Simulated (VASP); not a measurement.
Crystal: TiRh.

```xyz
2
Lattice="2.9660 0.0000 0.0000 0.0000 2.9660 0.0000 0.0000 0.0000 3.4066" Properties=species:S:1:pos:R:3 pbc="T T T"
Ti    1.4830    1.4830    1.7033
Rh    0.0000    0.0000    0.0000
```

Base run:

- Program: VASP 6.6.1
- Functional: PBE
- Potentials or basis: VASP PAW PBE potentials, release 64 (Ti_sv, Rh_pv)
- Cutoff: 520 eV
- k mesh: 14 × 14 × 12
- Occupations: gaussian, width 0.1 eV
- Spin: no spin polarisation

Its results: band gap on the k mesh none (metal or under the smearing width); pressure -0.1 GPa.

Problem. The run is repeated on the same cell with these changes: functional from PBE to PBEsol. What comes out?

Solution. Band gap on the k mesh none (metal or under the smearing width); pressure -7.3 GPa.

PBEsol binds more tightly than PBE, so the same cell stands under less pressure.

Caveats: the PAW data sets were made with another functional, which shifts forces and pressure a little (some runs).

Wall time of the runs with 2 atoms in the input: PBE single point, 2.1 min; PBEsol single point, 2.2 min. They ran on one MPI rank of Intel Xeon 6975P-C (Granite Rapids). The times give a sense of scale, and aren't a controlled comparison. The hosts were shared with other jobs, which can slow a run.
